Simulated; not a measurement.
**From band curvature to drive current**

Plane-wave DFT, PBE, scalar-relativistic PAW potentials, cutoff 420 eV, no spin-orbit coupling; no spin polarisation. Relaxed crystals whose conduction band edge is a single valley at Γ; masses by central differences along the Cartesian axes of the standard setting.

| crystal | gap (eV) | gap kind | m_x | m_y | m_z (mₑ) |
| --- | --- | --- | --- | --- | --- |
| SnO₂ (P4_2/mnm) | 0.68 | direct | 0.17 | 0.17 | 0.157 |
| ZnSe (F-43m) | 1.15 | direct | 0.0906 | 0.0906 | 0.0906 |
| TiO₂ (P4_2/mnm) | 1.86 | direct | 1.16 | 1.16 | 0.577 |
| Na₃AuS₂ (R-3c) | 2.31 | indirect | 2.99 | 2.99 | 0.177 |
| AlN (P6_3mc) | 4.03 | direct | 0.296 | 0.296 | 0.282 |

Question: Take a film 7 nm thick, normal along z, current along x, at 300 K. Work out the injection velocity, the density-of-states capacitance and the confinement shift.

Answer: For a non-degenerate gas v_T = √(2k_BT/πm_x) = 5.38×10⁶ cm/s ÷ √(m_x/mₑ); one valley with both spins has C_Q = e²√(m_x m_y)/πħ² = 66.9 μF/cm² × √(m_x m_y)/mₑ; hard walls lift the first subband by ħ²π²/(2m_z t²) = 376 meV nm² ÷ (t² m_z/mₑ).
```tsv
crystal	v_T (10⁷ cm/s)	C_Q (μF/cm²)	shift (meV)
SnO₂ (P4_2/mnm)	1.30	11.4	49
ZnSe (F-43m)	1.79	6.1	85
TiO₂ (P4_2/mnm)	0.50	77.6	13
Na₃AuS₂ (R-3c)	0.31	200.0	43
AlN (P6_3mc)	0.99	19.8	27
```

Question: With a gate oxide of 1 nm equivalent thickness (3.45 μF/cm²), which gives the most current per gate overdrive in the ballistic limit?

Answer: The gate capacitance is the series value C_G = 1/(1/C_ox + 1/C_Q), and the current goes as C_G v_T: ZnSe (F-43m) 1.00, SnO₂ (P4_2/mnm) 0.88, AlN (P6_3mc) 0.74, TiO₂ (P4_2/mnm) 0.42, Na₃AuS₂ (R-3c) 0.27 (relative). For an isotropic mass C_G v_T peaks where C_Q = C_ox, at about 0.05 mₑ. The lightest mass wins here, since its C_Q of 6.1 μF/cm² costs less than its speed gains. C_Q is the degenerate value and v_T the non-degenerate one; at high drain bias only forward-going states fill, which halves C_Q, while degeneracy raises the velocity, so values within about 10 % of each other aren't ranked. Scattering and the charge centroid are left out, and so are side valleys, which confinement lifts less and can make the lowest. Members with gaps over 3 eV here are hard to dope and contact. Compounds of alkali metals are ruled out in practice, since their ions drift in the gate field. In oxides whose conduction band is of d states, electrons tend to self-trap as polarons, and the band mass says little. Where the shift is under 25 meV (TiO₂ (P4_2/mnm)) higher subbands (the second lies three shifts above the first) fill in part at 300 K, so C_Q is larger than given. Semilocal functionals give gaps too small and so, as a rule, masses too light.

Spin-orbit coupling, left out, matters for the members with heavy elements.

Cost: about 9.4 core-minutes for the runs cited, on Arm Neoverse V1, Arm Neoverse V2 (shared hosts).